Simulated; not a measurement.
# Ga2O3: interstitial O, part 2 of 4

What does interstitial O do to the electrons of Ga2O3 (C2/m host)? The defect is relaxed in a supercell and its densities are compared with the perfect crystal's.

DFT PBE, scalar-relativistic, plane waves, PAW.

### 3 Relaxing the defect cell

Atoms within 3.2 Å of the site are nudged at random by about 0.03 Å, and the nearest get small starting moments, so that symmetry and spin can break.

input.yaml reads:

```yaml
crystal:
  lattice:
    - [0.0, -6.0742, -1.0e-06]
    - [4.721011, 1.51855, 5.630009]
    - [-7.492989, 1.51855, 5.630009]
  atoms:
    - { symbol: Ga, position: [0.1974237911, 0.4916426078, 0.3065472387], spin: 0.5 }
    - { symbol: Ga, position: [0.44865, 0.9878, 0.8068] }
    - { symbol: Ga, position: [0.6948015861, 0.4898214521, 0.297875197] }
    - { symbol: Ga, position: [0.94865, 0.9878, 0.8068] }
    - { symbol: Ga, position: [0.05135, 0.0122, 0.1932] }
    - { symbol: Ga, position: [0.3002815739, 0.5104422871, 0.6872855374], spin: 0.5 }
    - { symbol: Ga, position: [0.55135, 0.0122, 0.1932] }
    - { symbol: Ga, position: [0.7974125597, 0.5123557472, 0.6974477721] }
    - { symbol: Ga, position: [0.0853616403, 0.8151874938, 0.5007729743] }
    - { symbol: Ga, position: [0.328505, 0.31567, 0.99835] }
    - { symbol: Ga, position: [0.5798350009, 0.812616753, 0.4970212386] }
    - { symbol: Ga, position: [0.828505, 0.31567, 0.99835] }
    - { symbol: Ga, position: [0.171495, 0.68433, 0.00165] }
    - { symbol: Ga, position: [0.4293768725, 0.1909642894, 0.5006201352] }
    - { symbol: Ga, position: [0.671495, 0.68433, 0.00165] }
    - { symbol: Ga, position: [0.9139099439, 0.1900663876, 0.5015903561] }
    - { symbol: O, position: [0.02745, 0.2194, 0.8904] }
    - { symbol: O, position: [0.52745, 0.2194, 0.8904] }
    - { symbol: O, position: [0.2850326275, 0.7183524557, 0.3940428995] }
    - { symbol: O, position: [0.7888912347, 0.7166288619, 0.3978546793] }
    - { symbol: O, position: [0.2232287574, 0.2843380297, 0.6090188674] }
    - { symbol: O, position: [0.7183091343, 0.2750125124, 0.603519731] }
    - { symbol: O, position: [0.47255, 0.7806, 0.1096] }
    - { symbol: O, position: [0.97255, 0.7806, 0.1096] }
    - { symbol: O, position: [0.1408, 0.4549, 0.1083] }
    - { symbol: O, position: [0.3908, 0.9549, 0.6083] }
    - { symbol: O, position: [0.6408, 0.4549, 0.1083] }
    - { symbol: O, position: [0.8908, 0.9549, 0.6083] }
    - { symbol: O, position: [0.1092, 0.0451, 0.3917] }
    - { symbol: O, position: [0.3592, 0.5451, 0.8917] }
    - { symbol: O, position: [0.6092, 0.0451, 0.3917] }
    - { symbol: O, position: [0.8592, 0.5451, 0.8917] }
    - { symbol: O, position: [0.0641334101, 0.6294647706, 0.6371411282] }
    - { symbol: O, position: [0.5649760336, 0.6126283305, 0.6343460987], spin: 0.5 }
    - { symbol: O, position: [0.31415, 0.1242, 0.1324] }
    - { symbol: O, position: [0.81415, 0.1242, 0.1324] }
    - { symbol: O, position: [0.18585, 0.8758, 0.8676] }
    - { symbol: O, position: [0.68585, 0.8758, 0.8676] }
    - { symbol: O, position: [0.4378450242, 0.3778979453, 0.364721401], spin: 0.5 }
    - { symbol: O, position: [0.9329589367, 0.3747095732, 0.3676062651] }
    - { symbol: O, position: [0.3385290789, 0.4984195667, 0.5021269844], spin: 0.5 }
magnetization:
  spin_polarized: true
basis:
  ecutwfc: 420
  fft_grid_basis: typed
kpoints:
  mp_grid: { grid: [2, 2, 1] }
hamiltonian:
  xc: pbe
  pseudopotentials: { kind: paw }
scf:
  occupations: { method: gaussian, width: 0.05 }
output:
  forces: true
  stress: false
  eigenvalues: false
  bader: false
  write_density: false
  volumetric_format: npy
  populations: true
relax:
  adjacent_minimum: "off"
  max_steps: 30
  f_tol: 0.05
```

Run with:

```
dft run input.yaml --threads 4 --pin off --max-ram 10240MiB --backend cpu --events-out ev --progress --plain --runs-dir out
```

Output:

```text
settings of this run that can trade accuracy for cost: output.eigenvalues: false. Do not mix this run's numbers with those of runs without the same settings; the input reference describes each key
Warning: RAYON_NUM_THREADS=4 ignored (pool sized by the plan → 4); use --threads N
Engine: dft, x86_64-unknown-linux-gnu
Pseudopotentials: kind: paw
Pseudopotential: Ga, paw, valence charge 13, recommended cutoff 420 eV (normal), Ga.paw
Pseudopotential: O, paw, valence charge 6, recommended cutoff 420 eV (normal), O.paw
Functional definition: PBE
  parameter kappa = 0.804
  parameter beta = 0.06672455060314922
  exchange = pbe_x(kappa = kappa, mu = beta*pi^2/3)
  correlation = pbe_c(beta = beta)
Crystal: 41 atoms, lattice volume = 417.692 Å³
Basis set: ecut = 420 eV, 8183 PW (Γ), exchange–correlation on 90×108×128 points (8 copies of the dense FFT grid, shifted against one another)
Bands: 222, of which v1, the nominal top of the filled ones, is band 179 counted from 1 (178 counted from 0)
Symmetry: 1 space group operations
Space group: P1 (ITA 1), of the structure as read, at distance tolerance 7.5e-5 Å
Magnetic group: BNS 1.1 (UNI 1), of the structure as read, at distance tolerance 7.5e-5 Å
k-points: 4
Non-local potential: Ga, projectors of the file, l = 0: 2, l = 1: 2, l = 2: 3, l = 3: 1
Non-local potential: O, projectors of the file, l = 0: 2, l = 1: 2, l = 2: 1
PAW form: soft (Blöchl's): semilocal exchange-correlation on the pseudo side does not see the compensation charge
PAW one-centre angular grid: Ga, 590 points (default); XC on 64 Gauss nodes
PAW one-centre angular grid: O, 110 points (default); XC on 64 Gauss nodes
Initial density: superposition of atomic densities (chi_scale 0.1, normalization cell, long waves kept (reshape's long-wave potential 0.38 eV rms))
Starting moments: Σ|m| = 2.5 μB on 5 of 41 sites
Initial wavefunctions: pseudopotential atomic-orbital guess
Functional: x = pbe(κ = 0.804, μ = 0.2195149727645171), c = pbe(β = 0.06672455060314922)
SCF iter   1: F=—  HF=-74726.330333 eV  |F-HF|=—  |Δ(HF+E_count)|=         —  Δρ=6.74e-2 (↑5.57e-2 ↓6.74e-2)  dr2=3.43e1  dr2_m=1.58e0  M=1.501 μB ∫|m|=1.583 μB  β_m=0.30  ethr=3.10e-3  ⟨swp⟩=5.2  Hψ=5979  notcnv=0  defer=56
preconditioner: auto → Resta (q_TF=auto, 2.659 Å⁻¹)  ε∞=4.3  [insulator: Δε(μ)=0.130 eV  Ē_g=18.967 eV  σ=0.050 eV  W_gap=0.93  n_scr=128 (ndim 8)  ℏωp=34.4 eV  f_vac=0.000  D(μ)=1.23/eV (n_scr^D=2)  ε∞_Penn≈4.3]
spin=Collinear: Resta preconditioning applied to the charge; magnetization (m = ρ↑ − ρ↓) channel mixes plain (no charge-response kernel on spin).
SCF iter   2: F=—  HF=-74719.566251 eV  |F-HF|=—  |Δ(HF+E_count)|=    6.76e0  Δρ=4.24e-2 (↑3.86e-2 ↓4.24e-2)  dr2=1.18e1  dr2_m=1.05e0  M=2.000 μB ∫|m|=2.057 μB  β_m=0.30  ethr=3.10e-3  ⟨swp⟩=3.0  Hψ=3529  notcnv=0  defer=286
SCF iter   3: F=—  HF=-74716.410991 eV  |F-HF|=—  |Δ(HF+E_count)|=    3.16e0  Δρ=2.40e-2 (↑1.79e-2 ↓2.40e-2)  dr2=2.73e0  dr2_m=7.14e-1  M=2.335 μB ∫|m|=2.369 μB  β_m=0.30  ethr=3.10e-3  ⟨swp⟩=3.0  Hψ=3545  notcnv=0  defer=279
SCF iter   4: F=—  HF=-74715.794043 eV  |F-HF|=—  |Δ(HF+E_count)|=   6.17e-1  Δρ=1.13e-2 (↑1.12e-2 ↓1.13e-2)  dr2=5.31e-1  dr2_m=2.62e-1  M=2.000 μB ∫|m|=2.063 μB  β_m=0.30  ethr=7.63e-4  ⟨swp⟩=3.6  Hψ=2707  notcnv=0  defer=279
SCF iter   5: F=—  HF=-74715.737986 eV  |F-HF|=—  |Δ(HF+E_count)|=   5.61e-2  Δρ=6.95e-3 (↑6.95e-3 ↓6.66e-3)  dr2=9.39e-2  dr2_m=1.42e-1  M=2.007 μB ∫|m|=2.072 μB  β_m=0.30  ethr=1.48e-4  ⟨swp⟩=2.4  Hψ=3380  notcnv=0  defer=276
SCF iter   6: F=—  HF=-74715.802486 eV  |F-HF|=—  |Δ(HF+E_count)|=   6.45e-2  Δρ=5.67e-3 (↑5.04e-3 ↓5.67e-3)  dr2=5.42e-2  dr2_m=8.83e-2  M=2.002 μB ∫|m|=2.074 μB  β_m=0.30  ethr=2.62e-5  ⟨swp⟩=2.0  Hψ=2890  notcnv=0  defer=276
Mixer restart at iter 6: flushing history
spin-set hold released at iteration 6 (site moments contracting): the magnetisation degrees of freedom join the quasi-Newton model from the next iteration; the mixer history was flushed
SCF iter   7: F=—  HF=-74715.828262 eV  |F-HF|=—  |Δ(HF+E_count)|=   2.58e-2  Δρ=3.86e-3 (↑3.83e-3 ↓3.86e-3)  dr2=2.32e-2  dr2_m=4.66e-2  M=2.008 μB ∫|m|=2.081 μB  β_m=0.61  ethr=1.51e-5  ⟨swp⟩=2.0  Hψ=2265  notcnv=0  defer=276
SCF iter   8: F=—  HF=-74715.876218 eV  |F-HF|=—  |Δ(HF+E_count)|=   4.80e-2  Δρ=5.68e-3 (↑1.36e-3 ↓5.68e-3)  dr2=1.19e-1  dr2_m=2.79e-2  M=2.005 μB ∫|m|=2.093 μB  β_m=0.61  ethr=6.48e-6  ⟨swp⟩=2.0  Hψ=3070  notcnv=0  defer=276
SCF iter   9: F=—  HF=-74715.870607 eV  |F-HF|=—  |Δ(HF+E_count)|=   5.61e-3  Δρ=8.91e-4 (↑3.42e-4 ↓8.91e-4)  dr2=1.85e-3  dr2_m=9.98e-4  M=2.019 μB ∫|m|=2.106 μB  β_m=0.80  ethr=6.48e-6  ⟨swp⟩=2.0  Hψ=3304  notcnv=0  defer=276
SCF iter  10: F=—  HF=-74715.871980 eV  |F-HF|=—  |Δ(HF+E_count)|=   1.37e-3  Δρ=6.81e-4 (↑2.27e-4 ↓6.81e-4)  dr2=2.81e-3  dr2_m=3.01e-4  M=2.003 μB ∫|m|=2.097 μB  β_m=0.80  ethr=5.16e-7  ⟨swp⟩=2.5  Hψ=2938  notcnv=0  defer=276
SCF iter  11: F=—  HF=-74715.871574 eV  |F-HF|=—  |Δ(HF+E_count)|=   4.06e-4  Δρ=2.18e-4 (↑6.58e-5 ↓2.18e-4)  dr2=2.09e-4  dr2_m=4.59e-5  M=2.010 μB ∫|m|=2.101 μB  β_m=0.89  ethr=5.16e-7  ⟨swp⟩=2.0  Hψ=2934  notcnv=0  defer=276
SCF iter  12: F=-74715.871546 eV  HF=-74715.871577 eV  |F-HF|=3.04e-5  |Δ(HF+E_count)|=   2.87e-6  Δρ=7.23e-5 (↑4.10e-5 ↓7.23e-5)  dr2=3.75e-5  dr2_m=2.77e-6  M=2.011 μB ∫|m|=2.101 μB  ethr=1.75e-8  ⟨swp⟩=2.0  Hψ=5249  notcnv=0
SCF 1 converged in 12 iterations: F = -74715.871546 eV  dr2 = 3.75e-5
relax step   1: F+E_penalty+E_count = -74715.87154617 eV  Δ(F+E_penalty+E_count) = +0.000e0 eV  max|allowed force component| = 4.938e0 eV/Å  Δτ_max = 0.0000 Å  (12 SCF iters, dr2 threshold 6.25e-5 eV, accepted)
[... from here on, the SCF cycles and remarks between the steps are left out, and one step in 2 is shown ...]
relax step   2: F+E_penalty+E_count = -74718.89034467 eV  Δ(F+E_penalty+E_count) = -3.019e0 eV  max|allowed force component| = 2.117e0 eV/Å  Δτ_max = 0.1952 Å  (7 SCF iters, dr2 threshold 1.00e-4 eV, accepted)
relax step   4: F+E_penalty+E_count = -74720.04266263 eV  Δ(F+E_penalty+E_count) = -1.988e-1 eV  max|allowed force component| = 4.654e-1 eV/Å  Δτ_max = 0.2000 Å  (7 SCF iters, dr2 threshold 4.33e-5 eV, accepted)
relax step   6: F+E_penalty+E_count = -74720.28593888 eV  Δ(F+E_penalty+E_count) = -1.514e-1 eV  max|allowed force component| = 3.788e-1 eV/Å  Δτ_max = 0.2000 Å  (7 SCF iters, dr2 threshold 1.00e-4 eV, accepted)
relax step   8: F+E_penalty+E_count = -74720.32435234 eV  Δ(F+E_penalty+E_count) = -3.841e-2 eV  max|allowed force component| = 1.402e-1 eV/Å  Δτ_max = 0.1000 Å  (11 SCF iters, accepted)
relax step  10: F+E_penalty+E_count = -74720.33050412 eV  Δ(F+E_penalty+E_count) = -6.152e-3 eV  max|allowed force component| = 9.291e-2 eV/Å  Δτ_max = 0.0326 Å  (11 SCF iters, accepted)
relax step  12: F+E_penalty+E_count = -74720.33540582 eV  Δ(F+E_penalty+E_count) = -1.303e-3 eV  max|allowed force component| = 1.939e-2 eV/Å  Δτ_max = 0.0143 Å  (6 SCF iters, dr2 threshold 2.66e-6 eV, accepted)
relax step  13: F+E_penalty+E_count = -74720.33540672 eV  Δ(F+E_penalty+E_count) = -9.061e-7 eV  max|allowed force component| = 1.973e-2 eV/Å  Δτ_max = 0.0000 Å  (4 SCF iters, accepted)
SCF converged after 4 iterations
Magnetization: 2.0000 μB (180.0000 up, 178.0000 down)
Absolute magnetization: 2.2018 μB (∫|ρ↑−ρ↓|, with the PAW one-centre terms)
Spin contamination: 0.0089 ħ² per cell (⟨S²⟩ above its minimum at these occupations)
Per-site moments (μB) at R_I (Å): [(0.003930180721410103, 0.7603489427529673), (7.496006221586337e-6, 0.7572136449515277), (-9.286262095443462e-5, 0.758213189970494), (-0.00013325355910410587, 0.7564220931476967), (-0.00020626861136495412, 0.7561622011567791), (-0.0009976913649445578, 0.7672453564579043), (-5.390189404780939e-5, 0.756950810598943), (0.0008697306295845309, 0.7540043168806911), (-0.000818584215366285, 0.7971290870471426), (-9.413457857539942e-6, 0.8033324231846374), (-0.0009908163189064224, 0.7984977110185277), (0.00011349065654144401, 0.793914830560462), (-7.800345191123812e-5, 0.8008159866481155), (-0.0004937147903983925, 0.801758092414277), (0.000605478101954604, 0.8011540311721618), (0.00012113116348845205, 0.793912316188949), (0.0011442415339494314, 0.7564220931476967), (0.0015722360117787562, 0.7572136449515277), (0.3475300394889373, 0.7865415637740653), (-0.004313893160557247, 0.758213189970494), (0.0036714737119270947, 0.7672453564579043), (-0.0015798268718532043, 0.7540043168806911), (0.002190507791695845, 0.756950810598943), (0.026295919113977047, 0.7561622011567791), (2.6332295595266385e-5, 0.7662913213022148), (-0.0032019313321598637, 0.7774156896851119), (0.001817696043947637, 0.7680057267456077), (0.00010526365929290618, 0.7713767316548598), (0.010036986263802802, 0.7720374743812856), (-0.0012290957294924308, 0.7859210721328436), (0.00412027134827883, 0.7718068526366851), (0.013489148339160218, 0.7636026878424348), (0.0029971157796604402, 0.7565619314777785), (0.34801801789179077, 0.7662752178713149), (0.04217196524609345, 0.7611779648551115), (0.0031730239898097824, 0.7599645397044567), (0.0018126464362599724, 0.7584058387510553), (0.05780976789173442, 0.7607045940619449), (0.2769009921165431, 0.7719798227276724), (0.002233918747635058, 0.7582817803774792), (0.7005121752705277, 0.8182863091100016)]
Free energy (F): -74720.335407 eV
Harris-Foulkes:  -74720.335407 eV  (|F-HF|=1.45e-8)
Internal energy: -74720.335407 eV  (E = F + TS)
E sigma→0 (E₀):  -74720.335407 eV
Fermi energy:    9.189772 eV
--- Per-component energies (eV) ---
  E_band       = -273.993322
  E_kinetic    = 6263.798865
  E_local      = -35999.503985  (includes V_loc(G=0)·N_el)
  E_nonlocal   = 8137.417936
  E_hartree    = 16157.124672
  E_xc         = -2925.881728
  E_vxc        = -3258.251403  (∫ρ·V_xc dr)
  E_paw        = -35929.064967  (= ΣΔE_a)
  E_vpaw       = -7731.765621  (= ΣTr[D̂ρ^β])
  E_aug_tail   = 0.059768  (compensation charges beyond the density's cutoff)
  E_ewald      = -30424.285967
  E_smearing   = -0.000000  (= −TS)
  E_closure    = 0.000000  (closes the sum)
  Σ components = -74720.335407   (vs F -74720.335407, Δ=0.00e0)
--- Forces (eV/Å), atoms counted from 1 ---
  atom   1  Ga     0.00975207    -0.01660452     0.00798751
  atom   2  Ga     0.00250303    -0.00082869    -0.01395770
  atom   3  Ga    -0.00148871     0.01972557     0.00863766
  atom   4  Ga    -0.00390890    -0.00400566    -0.01104944
  atom   5  Ga    -0.00015616     0.00256925    -0.00568241
  atom   6  Ga    -0.00408288     0.00739680     0.01606143
  atom   7  Ga    -0.01142022     0.00207581    -0.00947677
  atom   8  Ga     0.00534340     0.00039361     0.00929734
  atom   9  Ga    -0.01561703    -0.01765795     0.01840821
  atom  10  Ga     0.00850935     0.00183043    -0.00642946
  atom  11  Ga    -0.00327623     0.00450287    -0.00770415
  atom  12  Ga     0.00140341    -0.00155146    -0.00203313
  atom  13  Ga     0.01582876    -0.00134179    -0.00528649
  atom  14  Ga    -0.00829919     0.00823673     0.01687157
  atom  15  Ga     0.00022719     0.00117618    -0.00130365
  atom  16  Ga    -0.01204950    -0.00581971    -0.00792848
  atom  17  O      0.00173639     0.00152738     0.00413170
  atom  18  O      0.00147603     0.00151343     0.00355038
  atom  19  O      0.00308832     0.00082135    -0.00659841
  atom  20  O      0.00832270    -0.00013838    -0.00151635
  atom  21  O     -0.00067723     0.00154559    -0.00044115
  atom  22  O     -0.00416253    -0.00780489    -0.00321427
  atom  23  O     -0.00642542    -0.00099876     0.00329157
  atom  24  O      0.00210169     0.00539101    -0.00381561
  atom  25  O     -0.00339734    -0.00647452    -0.00196640
  atom  26  O      0.00355275     0.00271474    -0.00338801
  atom  27  O     -0.00223955    -0.00067734     0.00387580
  atom  28  O      0.00649878     0.00169243    -0.00621228
  atom  29  O      0.00780895     0.00730062     0.00874868
  atom  30  O      0.00198646    -0.00269383     0.00305094
  atom  31  O     -0.00049711    -0.00979630    -0.00394899
  atom  32  O     -0.00511085    -0.00437421    -0.00177839
  atom  33  O     -0.00181223     0.00321337    -0.00248078
  atom  34  O     -0.00795646     0.00781125    -0.00701314
  atom  35  O      0.00316883     0.00216481     0.00357510
  atom  36  O      0.00121707    -0.00084825     0.00263029
  atom  37  O      0.00275856     0.00347286     0.00705270
  atom  38  O     -0.00633160     0.00266809    -0.00007977
  atom  39  O      0.01334721     0.00637311    -0.01431998
  atom  40  O     -0.00568424    -0.00340879    -0.00209508
  atom  41  O      0.00397568    -0.01110667     0.01255339
  max |Σ_I F_I| component: 1.44e-5 eV/Å
--- Relaxed structure (13 steps of the walk, 11 accepted, 0 SCFs on fresh bases) ---
  F+E_penalty+E_count = -74720.33540672 eV   max|allowed force component| = 1.973e-2 eV/Å
  atoms:
    - { symbol: Ga, position: [0.19504436887724827, 0.4909760747577411, 0.30530759991849205] }
    - { symbol: Ga, position: [0.4461053097244285, 0.9876909468792405, 0.8059559655523288] }
    - { symbol: Ga, position: [0.695847658799385, 0.4860812812870734, 0.30508313706726814] }
    - { symbol: Ga, position: [0.9483269127582474, 0.9869649723964772, 0.8079948409259188] }
    - { symbol: Ga, position: [0.04941248700764907, 0.006697093269446508, 0.19440403738626771] }
    - { symbol: Ga, position: [0.3108834787956724, 0.510875770198884, 0.6884789617898346] }
    - { symbol: Ga, position: [0.5486125446358875, 0.005635249933869144, 0.1938727685348348] }
    - { symbol: Ga, position: [0.8137370392462626, 0.5072120741961338, 0.700728538675946] }
    - { symbol: Ga, position: [0.07012758099551386, 0.8139281830567132, 0.49723047300171835] }
    - { symbol: Ga, position: [0.3267626818982139, 0.3140400907944673, 0.9958977603613901] }
    - { symbol: Ga, position: [0.5795077584093034, 0.8156838511736484, 0.4997955076145232] }
    - { symbol: Ga, position: [0.8275982266677055, 0.310786323203688, 0.9998893767311268] }
    - { symbol: Ga, position: [0.17140702977183594, 0.6805682359433749, 0.003498489883345335] }
    - { symbol: Ga, position: [0.414895035237812, 0.17791043888512031, 0.5004109036739316] }
    - { symbol: Ga, position: [0.6678263100909261, 0.6794099090880872, 0.000714530320293727] }
    - { symbol: Ga, position: [0.9213030476447486, 0.18565496258323022, 0.5031162028250488] }
    - { symbol: O, position: [0.025046058390627457, 0.22188305746295123, 0.8846190068566938] }
    - { symbol: O, position: [0.527241344832293, 0.2219823973506343, 0.8844529889671686] }
    - { symbol: O, position: [0.24062383298896564, 0.7448215758123764, 0.3548766831516558] }
    - { symbol: O, position: [0.7714038291483533, 0.719137262880382, 0.3867621683641357] }
    - { symbol: O, position: [0.2240275906800918, 0.26867401014740294, 0.6200336013842791] }
    - { symbol: O, position: [0.7150477755756239, 0.2825226488160146, 0.6080095068079634] }
    - { symbol: O, position: [0.4718007158156557, 0.7715122817666328, 0.11520426680271015] }
    - { symbol: O, position: [0.9680344675855408, 0.7751127251694216, 0.11132593468142235] }
    - { symbol: O, position: [0.14004161021248063, 0.44822465752376434, 0.10818311453202648] }
    - { symbol: O, position: [0.38836917539372784, 0.9446832568875859, 0.6059191909930484] }
    - { symbol: O, position: [0.6391186122512589, 0.4491674801290007, 0.10700461615680254] }
    - { symbol: O, position: [0.8887014630961199, 0.9548995587321284, 0.6087186798936088] }
    - { symbol: O, position: [0.10294471472002571, 0.048208065238171005, 0.3931280846670525] }
    - { symbol: O, position: [0.35692304951630016, 0.5443346799896883, 0.8912927788427896] }
    - { symbol: O, position: [0.6081640729867962, 0.042594244469318726, 0.3929457524890103] }
    - { symbol: O, position: [0.8656281847353221, 0.5423973598732026, 0.8977424643919141] }
    - { symbol: O, position: [0.06689377139040978, 0.6228885010669394, 0.6309878464107039] }
    - { symbol: O, position: [0.6069582693597594, 0.6603550869724248, 0.6849353300931695] }
    - { symbol: O, position: [0.30857115901868365, 0.11317901800996294, 0.1239375241848032] }
    - { symbol: O, position: [0.8130165312688673, 0.1230376808754653, 0.1354412292058456] }
    - { symbol: O, position: [0.18444451201520573, 0.8720652198659656, 0.8676343416889781] }
    - { symbol: O, position: [0.690494123746376, 0.8887276076929953, 0.8823493001833561] }
    - { symbol: O, position: [0.4230518094709775, 0.34167758700000783, 0.34085898858745695] }
    - { symbol: O, position: [0.9351242165418676, 0.3772286310682488, 0.37085766473434345] }
    - { symbol: O, position: [0.40323884449783043, 0.5611190115521171, 0.4899383456667921] }
--- Löwdin populations: 41 sites ---
  site symbol       q [e]    m [muB]
     0     Ga     11.9601    -0.0208
     1     Ga     11.9483    -0.0018
     2     Ga     11.9483    -0.0074
     3     Ga     11.9506    -0.0024
     4     Ga     11.9510    -0.0029
     5     Ga     11.9693    -0.0164
     6     Ga     11.9505    -0.0018
     7     Ga     11.9579    -0.0082
     8     Ga     11.9779    -0.0071
     9     Ga     11.9742    -0.0009
    10     Ga     11.9804    -0.0203
    11     Ga     11.9733    -0.0004
    12     Ga     11.9733    -0.0010
    13     Ga     11.9812    -0.0061
    14     Ga     11.9734    -0.0009
    15     Ga     11.9742    -0.0003
    16      O      6.6575     0.0013
    17      O      6.6555     0.0018
    18      O      6.5337     0.4081
    19      O      6.6503    -0.0046
    20      O      6.6509     0.0043
    21      O      6.6513    -0.0016
    22      O      6.6552     0.0025
    23      O      6.6473     0.0296
    24      O      6.6332     0.0003
    25      O      6.6253    -0.0034
    26      O      6.6329     0.0020
    27      O      6.6299     0.0001
    28      O      6.6286     0.0107
    29      O      6.6337    -0.0013
    30      O      6.6293     0.0044
    31      O      6.6278     0.0149
    32      O      6.6493     0.0035
    33      O      6.5175     0.4071
    34      O      6.6332     0.0480
    35      O      6.6488     0.0035
    36      O      6.6487     0.0020
    37      O      6.6238     0.0658
    38      O      6.5353     0.3226
    39      O      6.6493     0.0028
    40      O      6.4096     0.7778
  spilling = 0.003068 (of n_electrons = 358.000000)
settings of this run that can trade accuracy for cost: output.eigenvalues: false. Do not mix this run's numbers with those of runs without the same settings; the input reference describes each key
```

Wall time 2.2 min (4 threads of Intel Xeon 6975P-C (Granite Rapids), shared host); peak memory 2.1 GiB.

| step | energy from step 1 (eV) | largest force component (eV/Å) |
| --- | --- | --- |
| 1 | 0.000 | 4.938 |
| 2 | -3.019 | 2.117 |
| 3 | -3.972 | 0.664 |
| 4 | -4.171 | 0.465 |
| 5 | -4.263 | 0.497 |
| 6 | -4.414 | 0.379 |
| 7 | -4.402 | 0.369 |
| 8 | -4.453 | 0.140 |
| 9 | -4.403 | 0.736 |
| 10 | -4.459 | 0.093 |
| 11 | -4.463 | 0.078 |
| 12 | -4.464 | 0.019 |
| 13 | -4.464 | 0.020 |

[end of part 2 of 4]
